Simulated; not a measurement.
Crystal: TePt.

```xyz
4
Lattice="1.9816 1.1441 6.6610 -1.9816 1.1441 6.6610 0.0000 -2.2881 6.6610" Properties=species:S:1:pos:R:3 pbc="T T T"
Pt    0.0000    0.0000    2.5911
Pt    0.0000    0.0000   17.3920
Te    0.0000    0.0000    8.0332
Te    0.0000    0.0000   11.9499
```

Base run:

```yaml
Program: an electronic-structure code
Functional: LDA
Potentials_or_basis: built-in PAW
Cutoff: "420 eV (not typed: the program's choice for these potentials)"
k_mesh: 6 × 6 × 6
Occupations: fermi-dirac, width 0.05 eV
Spin: spin-orbit coupling, no magnetisation
```

Its results: band gap on the k mesh none (metal or under the smearing width); pressure -2.9 GPa; largest force 0.297 eV/Å.

Question: The run is repeated on the same cell with these changes: functional from LDA to PBE. What comes out?

Answer: Band gap on the k mesh none (metal or under the smearing width); pressure 4.9 GPa; largest force 0.332 eV/Å.

PBE binds less tightly than LDA, so the same cell stands under more pressure.

Caveats: the PAW data sets come from PBE, with cores solved anew for the run's functional, which leaves a small shift of forces and pressure (some runs).

Timing: of two timed runs behind this (inputs of 4 atoms), the shorter took 66 s of wall time and the longer 98 s, on 2 threads of Intel Xeon Platinum 8259CL (Skylake/Cascade Lake) or Intel Xeon Platinum 8488C (Sapphire Rapids). The hosts were shared, so the times are rough. The program was a development build.
